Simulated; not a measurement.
# Ag3SI: a relaxation, part 2 of 2

Aim: relax the cell and atoms of Ag3SI.

DFT PBE, scalar-relativistic, plane waves, PAW. Earlier steps stand in the parts before.

**4. Second relaxation**

input.yaml reads:

```yaml
crystal:
  lattice:
    - [3.4834930369, 2.0111956426, 2.8648515745]
    - [-3.4834930369, 2.0111956426, 2.8648515745]
    - [0.0, -4.0223912852, 2.8648515745]
  atoms:
    - { symbol: Ag, position: [0.533550345, 0.8801223194, 0.0223807569] }
    - { symbol: Ag, position: [0.0223807569, 0.533550345, 0.8801223194] }
    - { symbol: Ag, position: [0.8801223194, 0.0223807569, 0.533550345] }
    - { symbol: S, position: [0.036739782, 0.036739782, 0.036739782] }
    - { symbol: I, position: [0.4961067967, 0.4961067967, 0.4961067967] }
basis:
  ecutwfc: 420
kpoints:
  mp_grid: { grid: [6, 6, 6] }
hamiltonian:
  xc: pbe
scf:
  occupations: { method: gaussian, width: 0.02 }
output:
  forces: true
  stress: true
  eigenvalues: true
  write_density: true
  write_potential: true
  elf: true
  volumetric_format: npy
relax:
  adjacent_minimum: "off"
  f_tol: 0.005
  max_steps: 80
  cell: { stress_tol: 0.05 }
```

Launch:

```console
$ dft run input.yaml --threads 2 --pin off --max-ram 5120MiB --backend cpu --events-out ev --progress --plain --runs-dir out
```

Standard output:

```text
Warning: RAYON_NUM_THREADS=2 ignored (pool sized by the plan → 2); use --threads N
Engine: dft, aarch64-unknown-linux-gnu
Pseudopotentials: kind: paw
Pseudopotential: Ag, paw, valence charge 19, recommended cutoff 420 eV (normal), Ag.paw
Pseudopotential: S, paw, valence charge 6, recommended cutoff 420 eV (normal), S.paw
Pseudopotential: I, paw, valence charge 17, recommended cutoff 420 eV (normal), I.paw
Functional definition: PBE
  parameter kappa = 0.804
  parameter beta = 0.06672455060314922
  exchange = pbe_x(kappa = kappa, mu = beta*pi^2/3)
  correlation = pbe_c(beta = beta)
Crystal: 5 atoms, lattice volume = 120.427 Å³
Basis set: ecut = 420 eV, 2343 PW (Γ), exchange–correlation on 72×72×72 points (8 copies of the dense FFT grid, shifted against one another)
Bands: 48, of which v1, the nominal top of the filled ones, is band 40 counted from 1 (39 counted from 0)
Symmetry: 3 space group operations
Space group: R3 (ITA 146), of the structure as read, at distance tolerance 4.9e-5 Å
k-points: 40 of 216 (time reversal used)
Non-local potential: Ag, projectors of the file, l = 0: 3, l = 1: 2, l = 2: 2, l = 3: 1
Non-local potential: S, projectors of the file, l = 0: 2, l = 1: 2, l = 2: 2
Non-local potential: I, projectors of the file, l = 0: 2, l = 1: 2, l = 2: 2, l = 3: 2
PAW form: soft (Blöchl's): semilocal exchange-correlation on the pseudo side does not see the compensation charge
PAW one-centre angular grid: Ag, 590 points (default); XC on 64 Gauss nodes
PAW one-centre angular grid: S, 110 points (default); XC on 64 Gauss nodes
PAW one-centre angular grid: I, 590 points (default); XC on 64 Gauss nodes
Initial density: superposition of atomic densities (neutral atoms: chi_scale 0, normalization atom), corrected by the library's trained network
Initial wavefunctions: pseudopotential atomic-orbital guess
Functional: x = pbe(κ = 0.804, μ = 0.2195149727645171), c = pbe(β = 0.06672455060314922)
SCF iter   1: F=—  HF=-31187.082029 eV  |F-HF|=—  |Δ(HF+E_count)|=         —  Δρ=1.34e-3  dr2=2.63e-3  ethr=1.77e-3  ⟨swp⟩=7.5  Hψ=7859  notcnv=0  defer=3
preconditioner: auto → Resta (q_TF=auto, 2.549 Å⁻¹)  ε∞=7.4  [insulator: Δε(μ)=0.537 eV  Ē_g=9.061 eV  σ=0.020 eV  W_gap=1.00  n_scr=32 (ndim 8)  ℏωp=22.9 eV  f_vac=0.054  D(μ)=0.00/eV (n_scr^D=0)  ε∞_Penn≈7.4]
SCF iter   2: F=—  HF=-31187.082407 eV  |F-HF|=—  |Δ(HF+E_count)|=   3.78e-4  Δρ=6.95e-4  dr2=6.28e-4  ethr=3.29e-6  ⟨swp⟩=2.3  Hψ=3611  notcnv=0  defer=92
SCF iter   3: F=—  HF=-31187.082496 eV  |F-HF|=—  |Δ(HF+E_count)|=   8.86e-5  Δρ=1.65e-4  dr2=4.09e-5  ethr=7.84e-7  ⟨swp⟩=2.0  Hψ=2684  notcnv=0  defer=92
SCF iter   4: F=—  HF=-31187.082464 eV  |F-HF|=—  |Δ(HF+E_count)|=   3.18e-5  Δρ=4.70e-5  dr2=3.82e-6  ethr=5.11e-8  ⟨swp⟩=2.0  Hψ=2680  notcnv=0  defer=92
SCF iter   5: F=—  HF=-31187.082465 eV  |F-HF|=—  |Δ(HF+E_count)|=   1.26e-6  Δρ=2.34e-5  dr2=6.35e-7  ethr=4.77e-9  ⟨swp⟩=2.0  Hψ=2738  notcnv=0  defer=92
SCF iter   6: F=—  HF=-31187.082466 eV  |F-HF|=—  |Δ(HF+E_count)|=   3.53e-7  Δρ=1.12e-5  dr2=1.61e-7  ethr=7.94e-10  ⟨swp⟩=2.0  Hψ=3298  notcnv=0  defer=92
SCF iter   7: F=-31187.082466 eV  HF=-31187.082466 eV  |F-HF|=1.63e-8  |Δ(HF+E_count)|=   5.21e-8  Δρ=3.21e-6  dr2=1.44e-8  ethr=1.25e-10  ⟨swp⟩=14.1  Hψ=12821  notcnv=0
SCF 1 converged in 7 iterations: F = -31187.082466 eV  dr2 = 1.44e-8
relax step   1: F+E_penalty+E_count = -31187.08246570 eV  Δ(F+E_penalty+E_count) = +0.000e0 eV  max|allowed force component| = 4.659e-3 eV/Å  Δτ_max = 0.0000 Å  P = -0.007 GPa  Ω = 120.427 Å³  (7 SCF iters, dr2 threshold 1.00e-7 eV, accepted)
Initial density: handed on by an earlier stage of this run
Initial wavefunctions: pseudopotential atomic-orbital guess (no wavefunctions were taken with the density)
iter 1 solved again at ethr=1.02e-7 eV; its pass at ethr=3.10e-3 eV (dr2=8.18e-5 eV) is discarded
SCF iter   1: F=—  HF=-31187.082506 eV  |F-HF|=—  |Δ(HF+E_count)|=         —  Δρ=3.55e-6  dr2=1.73e-8  ethr=1.02e-7  ⟨swp⟩=3.4  Hψ=12418  notcnv=0
eigensolver tolerance schedule: the retry pair's looser diagonalisation over-reported the residual by 4717.20 of it (diagonalisation noise at 0.18 of the residual, at the tolerance the schedule requests for it); recorded, not acted on — ethr = c·dr2/N_el stays at c = 1.0e-1
preconditioner: auto → Resta (q_TF=auto, 2.549 Å⁻¹)  ε∞=7.4  [insulator: Δε(μ)=0.536 eV  Ē_g=9.067 eV  σ=0.020 eV  W_gap=1.00  n_scr=32 (ndim 8)  ℏωp=22.9 eV  f_vac=0.054  D(μ)=0.00/eV (n_scr^D=0)  ε∞_Penn≈7.4]
SCF iter   2: F=—  HF=-31187.082466 eV  |F-HF|=—  |Δ(HF+E_count)|=   4.03e-5  Δρ=2.03e-6  dr2=6.63e-9  ethr=2.17e-11  ⟨swp⟩=3.0  Hψ=4298  notcnv=0
SCF iter   3: F=—  HF=-31187.082466 eV  |F-HF|=—  |Δ(HF+E_count)|=   9.02e-9  Δρ=1.18e-6  dr2=2.17e-9  ethr=8.28e-12  ⟨swp⟩=2.0  Hψ=2821  notcnv=0
SCF iter   4: F=—  HF=-31187.082466 eV  |F-HF|=—  |Δ(HF+E_count)|=   2.86e-9  Δρ=4.70e-7  dr2=2.90e-10  ethr=2.71e-12  ⟨swp⟩=2.0  Hψ=2838  notcnv=0
SCF iter   5: F=-31187.082466 eV  HF=-31187.082466 eV  |F-HF|=7.28e-12  |Δ(HF+E_count)|=  1.35e-10  Δρ=2.13e-7  dr2=4.49e-11  ethr=1.00e-12  ⟨swp⟩=5.8  Hψ=9548  notcnv=0
SCF 2 converged in 5 iterations: F = -31187.082466 eV  dr2 = 4.49e-11
relax step   2: F+E_penalty+E_count = -31187.08246571 eV  Δ(F+E_penalty+E_count) = -5.017e-9 eV  max|allowed force component| = 4.661e-3 eV/Å  Δτ_max = 0.0000 Å  P = -0.007 GPa  Ω = 120.427 Å³  stress off target by 1.72e-2 GPa  SCF on the basis re-selected at this cell (its energy is not comparable with the rows above)  (5 SCF iters)
basis re-selected at this cell: Δ(F+E_penalty+E_count) = -5.017e-9 eV, ΔP = -0.000 GPa vs the last step (what re-selecting the basis moved, of the pressure what is left beyond the Pulay correction that the steps carried, after the strain that the cell walked since its last selection, with what the two solves' SCF thresholds leave and, on support functions, any second-order correction that the steps lacked; it is no measure of the basis error at this ecutwfc). This SCF's stress stands 1.72e-2 GPa from its target on what of the cell is left free (relax.cell.stress_tol is 5.00e-2 GPa) and its largest allowed force component is 4.66e-3 eV/Å (relax.f_tol is 5.00e-3 eV/Å): within both
SCF converged after 5 iterations
Free energy (F): -31187.082466 eV
Harris-Foulkes:  -31187.082466 eV  (|F-HF|=7.28e-12)
Internal energy: -31187.082466 eV  (E = F + TS)
E sigma→0 (E₀):  -31187.082466 eV
Fermi energy:    9.789200 eV
--- Per-component energies (eV) ---
  E_band       = -1372.942308
  E_kinetic    = 1877.345381
  E_local      = -10899.439200  (includes V_loc(G=0)·N_el)
  E_nonlocal   = 183.418484
  E_hartree    = 5022.357842
  E_xc         = -776.069198
  E_vxc        = -915.642107  (∫ρ·V_xc dr)
  E_paw        = -17127.486781  (= ΣΔE_a)
  E_vpaw       = -1663.341423  (= ΣTr[D̂ρ^β])
  E_aug_tail   = 0.000944  (compensation charges beyond the density's cutoff)
  E_ewald      = -9467.209937
  E_smearing   = -0.000000  (= −TS)
  E_closure    = -0.000000  (closes the sum)
  Σ components = -31187.082466   (vs F -31187.082466, Δ=0.00e0)
--- Forces (eV/Å), atoms counted from 1 ---
  atom   1  Ag    -0.00466116     0.00030785     0.00084841
  atom   2  Ag     0.00206397    -0.00419061     0.00084841
  atom   3  Ag     0.00259719     0.00388275     0.00084841
  atom   4  S      0.00000000     0.00000000    -0.00121548
  atom   5  I     -0.00000000     0.00000000    -0.00133025
  max |Σ_I F_I| component: 4.97e-7 eV/Å
--- Stress (GPa, compression-positive) ---
       -0.001357       0.000000      -0.000000
       -0.000000      -0.001357       0.000000
       -0.000000       0.000000      -0.017185
  P = ⅓ Tr σ = -0.0066 GPa (-0.066 kbar)
--- Band table (eV; the first three rows and the last of 40) ---
  k-point 0: bands = ["-81.0863", "-81.0829", "-81.0829", "-44.6230", "-44.6105", "-44.6105", "-44.5891", "-44.5891", "-44.5841", "-44.5780", "-44.5780", "-44.5717", "-35.0831", "-35.0831", "-35.0749", "-35.0749", "-35.0730", "-3.1741", "-2.5451", "5.2591", "5.2591", "5.2812", "5.7307", "5.7307", "5.7318", "6.0270", "6.1171", "6.1171", "6.4885", "6.4885", "6.5869", "6.8831", "6.8831", "7.0090", "7.3382", "7.3382", "7.4937", "9.0499", "9.2198", "9.2198", "10.0567", "11.9492", "11.9492", "16.4903", "16.8770", "16.8770", "17.4401", "17.4401"]
  k-point 1: bands = ["-81.0862", "-81.0832", "-81.0828", "-44.6235", "-44.6122", "-44.6076", "-44.5910", "-44.5881", "-44.5845", "-44.5779", "-44.5777", "-44.5717", "-35.0831", "-35.0831", "-35.0749", "-35.0749", "-35.0730", "-3.1130", "-2.5607", "4.9625", "5.2136", "5.4747", "5.5951", "5.6624", "5.7949", "5.9625", "6.0399", "6.1757", "6.3764", "6.5243", "6.6350", "6.8300", "6.9090", "6.9570", "7.3143", "7.4854", "7.6672", "8.7120", "9.0566", "9.2213", "10.7635", "12.0604", "12.5168", "15.7028", "16.2655", "16.6230", "17.0050", "17.5121"]
  k-point 2: bands = ["-81.0859", "-81.0836", "-81.0827", "-44.6243", "-44.6129", "-44.6044", "-44.5932", "-44.5876", "-44.5854", "-44.5777", "-44.5771", "-44.5716", "-35.0831", "-35.0830", "-35.0749", "-35.0749", "-35.0730", "-2.9588", "-2.6223", "4.6790", "5.1051", "5.3125", "5.4777", "5.5390", "5.7390", "5.9172", "6.1641", "6.2793", "6.3425", "6.5522", "6.6175", "6.7920", "6.8938", "6.9651", "7.2570", "7.7049", "8.0073", "8.4156", "8.8188", "9.1435", "11.9008", "12.4376", "13.4349", "14.4896", "15.8090", "15.9879", "16.5781", "16.8572"]
  k-point 39: bands = ["-81.0846", "-81.0838", "-81.0838", "-44.6296", "-44.6033", "-44.6013", "-44.6013", "-44.5883", "-44.5883", "-44.5751", "-44.5751", "-44.5720", "-35.0830", "-35.0830", "-35.0748", "-35.0748", "-35.0730", "-2.6249", "-2.5252", "4.4117", "4.5565", "4.5565", "5.7949", "5.7949", "5.9344", "6.2510", "6.2510", "6.3411", "6.4815", "6.4815", "6.6064", "6.6877", "6.6877", "6.8224", "6.9614", "6.9614", "7.1773", "8.2218", "8.3375", "8.3375", "13.4499", "14.1400", "14.1400", "16.1477", "16.1526", "16.1526", "16.8624", "19.4605"]
--- Relaxed structure (1 steps of the walk, 1 accepted, 1 SCFs on fresh bases) ---
  F+E_penalty+E_count = -31187.08246571 eV   max|allowed force component| = 4.661e-3 eV/Å   (the final SCF, on the basis selected at the relaxed cell)
  cell:  # Å, volume = 120.4267 Å³
    - [3.483493036922169, 2.011195642587201, 2.8648515745]
    - [-3.483493036922169, 2.011195642587201, 2.8648515745]
    - [0.0, -4.022391285174402, 2.8648515745]
  atoms:
    - { symbol: Ag, position: [0.533550345, 0.8801223193999999, 0.022380756899999965] }
    - { symbol: Ag, position: [0.022380756899999854, 0.5335503449999999, 0.8801223193999999] }
    - { symbol: Ag, position: [0.8801223193999999, 0.02238075690000002, 0.533550345] }
    - { symbol: S, position: [0.03673978199999999, 0.03673978199999999, 0.03673978199999999] }
    - { symbol: I, position: [0.49610679669999996, 0.49610679669999996, 0.49610679669999996] }
```

It took 24 s on 2 threads of Arm Neoverse V2, shared host; peak memory 0.48 GiB.

Step by step:

| step | energy from step 1 (eV/cell) | largest force component (eV/Å) | pressure (GPa) | volume (Å³) |
| --- | --- | --- | --- | --- |
| 1 | 0.0000 | 0.0047 | -0.01 | 120.43 |
| 2 | 0.0000 | 0.0047 | -0.01 | 120.43 |

Step 1 is the start. Step 2 repeats the geometry before it on a plane-wave basis chosen anew for that cell, so its energy need not be comparable with the rows above.

Lengths and angles in the start's conventional setting:

|  | before | after | change |
| --- | --- | --- | --- |
| a (Å) | 6.967 | 6.967 | 0.0 % |
| b (Å) | 6.967 | 6.967 | 0.0 % |
| c (Å) | 8.595 | 8.595 | 0.0 % |
| volume (Å³/atom) | 24.09 | 24.09 | 0.0 % |
| shortest distance (Å) | 2.570 | 2.570 | 0.0 % |
| space group (0.01 Å) | R3 | R3 | same |

Forces and stress were held to the start's 3 operations: a distortion of lower symmetry was not tested.

Axes a, b and c in the maps are those of this run's conventional cell (a, b, c = 6.967, 6.967, 8.595 Å).

Density in a lattice plane of the grid's cell (edges 6.97 and 6.97 Å, at 0.479 of the third edge), which holds Ag and I.

Values in e/Å³, 12 rows by 12 columns:
```
 3.86  0.67  0.20  0.72 11.43 16.18  1.95  0.13  0.06  0.15  0.67  3.86
 0.40  0.15  0.13  0.81  3.89  1.57  0.21  0.11  0.13  0.20  0.45  0.65
 0.07  0.06  0.11  0.24  0.27  0.16  0.24  0.81  0.72  0.23  0.17  0.13
 0.05  0.13  0.21  0.16  0.12  0.27  3.89 11.43  2.77  0.19  0.06  0.04
 0.33  1.95  1.57  0.27  0.16  1.57 16.18 13.82  0.96  0.11  0.05  0.07
 5.85 16.18  3.89  0.24  0.21  1.95  5.85  1.35  0.22  0.16  0.13  0.31
13.82 11.43  0.81  0.11  0.13  0.33  0.31  0.24  0.38  0.36  0.24  1.35
 2.77  0.72  0.13  0.06  0.05  0.07  0.13  0.36  0.58  0.38  0.22  0.96
 0.23  0.20  0.15  0.07  0.04  0.05  0.16  0.38  0.36  0.16  0.11  0.19
 0.45  0.67  0.40  0.13  0.06  0.11  0.22  0.24  0.13  0.05  0.06  0.17
 3.86  3.86  0.65  0.17  0.19  0.96  1.35  0.31  0.07  0.04  0.13  0.65
17.70  3.86  0.45  0.23  2.77 13.82  5.85  0.33  0.05  0.07  0.40  3.86
```
Columns run along the first of these edges and rows up along the second, over one cell in 12 and 12 even steps from the bottom left corner. Atoms in the plane (fractional): Ag at (0.05, 0.46), Ag at (0.54, 0.60), Ag at (0.40, 0.95), I at (0.00, 0.00).

ELF in the same plane.

Ten even steps from '0' (0.04) to '9' (0.84):
```
247751247998632001477642
678621357886421001577755
786211356653210001367777
752111233321111111147888
200011111111123331124554
000111111111356642111110
011211111114688752100000
234432111136898641100001
456653111257887421111112
689753111356653113553114
899742111234321367863125
887521001121124799962146
654210000001258999951135
321111000001479999741123
113454200002578997520111
577887510001346664100013
777788620011112221000367
656777511123221100014787
224677212456532100047774
525784125788642100278752
```
Columns run along the first of these edges and rows up along the second, over one cell in 24 and 20 even steps from the bottom left corner. Atoms in the plane (fractional): Ag at (0.05, 0.46), Ag at (0.54, 0.60), Ag at (0.40, 0.95), I at (0.00, 0.00).

Both are smooth fields of the valence electrons: close to the nuclei they are not physical.

Outside the cores ELF peaks at 0.87 in the shell around S, 0.7 Å from S; 0.74 beside I, off the lines to its neighbours, 1.3 Å from I; 0.69 on the I–Ag line, 1.2 Å from I.

**5. A run with other settings**

Edit input.yaml of step 4 so:

```diff
@@ -19,14 +19,9 @@
   occupations: { method: gaussian, width: 0.02 }
+  max_iter: 100
 output:
   forces: true
+  eigenvalues: true
   stress: true
-  eigenvalues: true
-  write_density: true
-  write_potential: true
-  elf: true
-  volumetric_format: npy
-relax:
-  adjacent_minimum: "off"
-  f_tol: 0.005
-  max_steps: 80
-  cell: { stress_tol: 0.05 }
+magnetization:
+  spin_polarized: true
+  initial_magnetization: 1
```

Launch:

```console
$ dft run input.yaml --threads 2 --pin off --max-ram 5120MiB --backend cpu --events-out ev --progress --plain --runs-dir out
```

Standard output, shortened:

```text
Warning: RAYON_NUM_THREADS=2 ignored (pool sized by the plan → 2); use --threads N
[...]
[... 5 set-up lines as earlier in the session ...]
[...]
Crystal: 5 atoms, lattice volume = 120.427 Å³
Basis set: ecut = 420 eV, 2343 PW (Γ), exchange–correlation on 72×72×72 points (8 copies of the dense FFT grid, shifted against one another)
Bands: 49, of which v1, the nominal top of the filled ones, is band 40 counted from 1 (39 counted from 0)
[... 2 set-up lines as earlier in the session ...]
Magnetic group: BNS 146.10 (UNI 1240), of the structure as read, at distance tolerance 4.9e-5 Å
k-points: 40 of 216 (time reversal used)
[...]
Starting moments: Σ|m| = 1 μB on 5 of 5 sites
[...]
WARN: the starting moments were not kept: the SCF closed with an absolute magnetisation of 5.6e-6 μB, where they sum to 1 μB in size (5 sites). That is at most 0.1 of that sum. Measured as dr2_m measures the in/out step, that magnetisation stands 1.3e-12 eV from none, at or under the [...]
SCF converged after 15 iterations
Magnetization: 0.0000 μB (40.0000 up, 40.0000 down)
Absolute magnetization: 0.0000 μB (∫|ρ↑−ρ↓|, with the PAW one-centre terms)
Spin contamination: 0.0000 ħ² per cell (⟨S²⟩ above its minimum at these occupations)
Per-site moments (μB) at R_I (Å): [(-1.568613824758429e-7, 1.0599720061261018), (-1.5686138205537502e-7, 1.0599720061261015), (-1.568613823770292e-7, 1.0599720061261018), (-5.946003531408417e-7, 1.0599720061261015), (-6.992239755248188e-7, 1.241602623772505)]
Free energy (F): -31187.082466 eV
[...]
E sigma→0 (E₀):  -31187.082466 eV
Fermi energy:    9.789197 eV
[...]
--- Forces (eV/Å), atoms counted from 1 ---
  atom   1  Ag    -0.00465152     0.00029852     0.00084510
  atom   2  Ag     0.00206723    -0.00417760     0.00084510
  atom   3  Ag     0.00258429     0.00387908     0.00084510
  atom   4  S      0.00000000     0.00000000    -0.00121804
  atom   5  I     -0.00000000     0.00000000    -0.00132622
[...]
--- Stress (GPa, compression-positive) ---
       -0.001368       0.000000      -0.000000
       -0.000000      -0.001368       0.000000
       -0.000000       0.000000      -0.017206
  P = ⅓ Tr σ = -0.0066 GPa (-0.066 kbar)
--- Band table (eV; the first three rows and the last of 80) ---
[...]
```

Run time: 32 s. Hardware: 2 threads of Arm Neoverse V2, shared host; peak memory 0.58 GiB.

**6. A look at that input**

The run converged and reported no error, with warnings (seeded moment not kept). Its log warns: «the starting moments were not kept: the SCF closed with an absolute magnetisation of 5.6e-6 μB, where they sum to 1 μB in size (5 sites) ...»

The suspect setting: magnetization.spin_polarized is true; magnetization.initial_magnetization is 1. What could go wrong: unrealistic starting moment. The run ends with a total moment of 0.00 μB. Here it did no harm, as the sound run's energy shows (within 1 meV an atom).

To undo it: delete magnetization.spin_polarized and magnetization.initial_magnetization (the default then holds).

```tsv
run	ending	energy change	pressure (GPa)	gap (eV)	force (eV/Å)	cycles	time
step 4	converged	0	0.0	0.54	0.00	-	24 s
altered	converged	0.0 meV/atom	0.0	0.54	0.00	15	32 s
```

With the changed spin polarisation the energy stays within 0.5 meV/atom: no moment survives, so both runs end on the same non-magnetic state.

**7. Results**

The summary covers parts 1 to 2. Changes of volume or cell count from the first structure of part 1.

| quantity | value |
| --- | --- |
| relaxed cell (conventional) | a = 6.967 Å, b = 6.967 Å, c = 8.595 Å, α = 90.00°, β = 90.00°, γ = 120.00° |
| space group (0.01 Å) | R3 (No. 146) |
| volume | 24.09 Å³/atom |
| formation energy (elements from runs with the same settings, not shown) | -0.09 eV/atom |
| gap on the mesh | 0.54 eV |
| step 5, run with spin_polarized true, initial_magnetization 1 (against step 4) | converged, 15 SCF cycles |

The cell grew by 4.4 % in volume on relaxing. PBE usually gives cells somewhat too large. These runs have no spin-orbit coupling; with I it would split and shift bands.

The gaps are Kohn-Sham values of a semilocal functional, not quasiparticle or optical gaps. Such gaps usually fall short of the measured ones; spin-orbit coupling, left out here, narrows gaps with I, so the two errors partly cancel.
